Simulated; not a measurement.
## Relaxation of BaAu$_{2}$

The calculation used DFT PBEsol, scalar-relativistic, plane waves, PAW. (420 eV cutoff, 12×12×12 k-mesh, Gaussian smearing of 0.10 eV, no spin polarisation)

What was changed: biaxial strain in the a-b plane, c and atoms relaxed: +2.0 %.

Spin–orbit coupling is left out, which can shift energies with elements as heavy as these.

Command:

```bash
dft run input.yaml --threads 1 --pin off --max-ram 2560MiB --backend cpu --events-out ev --progress --plain --runs-dir out
```

Input:

```yaml
crystal:
  lattice:
    - [4.8794572037, 0.0, 0.0]
    - [-2.4397286019, 4.2257338951, 0.0]
    - [0.0, 0.0, 4.0595893132]
  atoms:
    - { symbol: Ba, position: [0.0, 0.0, 0.0] }
    - { symbol: Au, position: [0.3333333333, 0.6666666667, 0.5] }
    - { symbol: Au, position: [0.6666666667, 0.3333333333, 0.5] }
basis:
  ecutwfc: 420
kpoints:
  mp_grid: { grid: [12, 12, 12] }
hamiltonian:
  xc: pbesol
scf:
  occupations: { method: gaussian, width: 0.1 }
output:
  forces: true
  stress: true
  eigenvalues: true
  write_density: true
  write_potential: true
  elf: true
  volumetric_format: npy
relax:
  adjacent_minimum: "off"
  f_tol: 0.008
  max_steps: 40
  cell: { stress_tol: 0.015, fix: [a, b, gamma] }
```

F is the free energy. Steps run on the plane waves of an earlier cell, but the last one, and at times one on the way, on a freshly chosen basis, so a repeated geometry can differ a little in energy. The held parts of the cell keep their stress, so P needn't end at zero.

Steps:

```csv
step,F − F(1) (eV),largest force component (eV/Å),V (Å³/atom),P (GPa)
1,0.0000,0.000,27.902,-2.13
2,-0.0018,0.000,27.662,-1.85
3,-0.0022,0.000,27.523,-1.68
4,-0.0020,0.000,27.523,-1.68
```

Relaxed structure:

```xyz
3
Lattice="4.8795 0.0000 0.0000 -2.4397 4.2257 0.0000 0.0000 0.0000 4.0045" Properties=species:S:1:pos:R:3 pbc="T T T"
Ba    0.0000    0.0000    0.0000
Au    0.0000    2.8172    2.0022
Au    2.4397    1.4086    2.0022
```

It takes space group P6/mmm (No. 191, hexagonal). Conventional cell: a = 4.879 Å, b = 4.879 Å, c = 4.004 Å, α = 90.00°, β = 90.00°, γ = 120.00°. Ba (site symmetry 6/mmm) has 12 Au at 3.46 Å as nearest neighbours. Around Au (site symmetry -6m2) lie 3 Au at 2.82 Å.

The run converged. It took 74 s on 1 thread of Arm Neoverse V2 (shared host), peak memory 0.54 GiB.